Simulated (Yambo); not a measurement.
# HfS2: energy-loss spectrum with PBE

**What was measured.**

“Stress-Tuned Optical Transitions in Layered 1T-MX2 (M=Hf, Zr, Sn; X=S, Se) Crystals”, 2022, pmc:9565717 quotes, for a bulk crystal of HfS2: band gap 1.96 eV (indirect).

HfS2:

```
Hf S
1.0
     3.63966    0.00000    0.00000
    -1.81983    3.15204    0.00000
     0.00000    0.00000    6.05556
Hf S
1 2
Direct
  0.00000 0.00000 0.00000
  0.33333 0.66667 0.23605
  0.66667 0.33333 0.76395
```

The cell is a database's computed one.

- Program: Yambo 5.3.0
- Task: energy-loss spectrum
- Functional: PBE
- Potentials or basis: PseudoDojo 0.4.1 SR PBE standard
- Cutoff: 789 eV
- Density cutoff: 3157 eV
- k mesh: 12 × 12 × 8
- Occupations: fixed
- Spin: no spin polarisation
- k mesh of the self-consistent run: 12 × 12 × 8
- Broadening: 0.3 eV
- Kernel: Hartree (RPA with local fields)
- Top of the energy range: 50 eV
- Energy points: 250
- Correction of the levels: none
- Bands in the response: 42
- Cutoff of the response matrix: 3 Ry

* Band gap on the k mesh, mean-field level: 1.22 eV, indirect (least direct gap 1.96 eV)
* Peak of the energy-loss function: 22.1 eV

Energy-loss function at q = [0.0, 0.0, -0.5] (reciprocal lattice):
| energy (eV) | loss |
| --- | --- |
| 0.0 | 0.007 |
| 2.2 | 0.032 |
| 4.4 | 0.069 |
| 6.4 | 0.097 |
| 8.6 | 0.134 |
| 10.8 | 0.215 |
| 13.1 | 0.447 |
| 15.3 | 0.557 |
| 17.5 | 0.717 |
| 19.5 | 1.176 |
| 21.7 | 1.711 |
| 23.9 | 1.205 |
| 26.1 | 0.841 |
| 28.3 | 0.543 |
| 30.5 | 0.210 |
| 32.5 | 0.127 |
| 34.7 | 0.130 |
| 36.9 | 0.111 |
| 39.2 | 0.177 |
| 41.4 | 0.393 |
| 43.6 | 0.199 |
| 45.6 | 0.411 |
| 47.8 | 0.319 |
| 50.0 | 0.258 |

Run time: 3.2 min on 1 thread of Intel(R) Xeon(R) 6975P-C (Granite Rapids), with other jobs on the host.

Against the measured gap of HfS2, 1.96 eV (indirect; quoted in “Stress-Tuned Optical Transitions in Layered 1T-MX2 (M=Hf, Zr, Sn; X=S, Se) Crystals”, 2022, pmc:9565717), the calculated 1.22 eV is off by -0.74 eV. Spin-orbit coupling on Hf is left out. The value is that of PBE on a finite k mesh, which can miss the band edges, without temperature or zero-point motion. Semilocal functionals fall short of measured gaps as a rule. The cell is a database's relaxed one, not the measured one, which moves gaps too.

Caveat: spin-orbit coupling is left out, which moves the levels of the heavy elements.
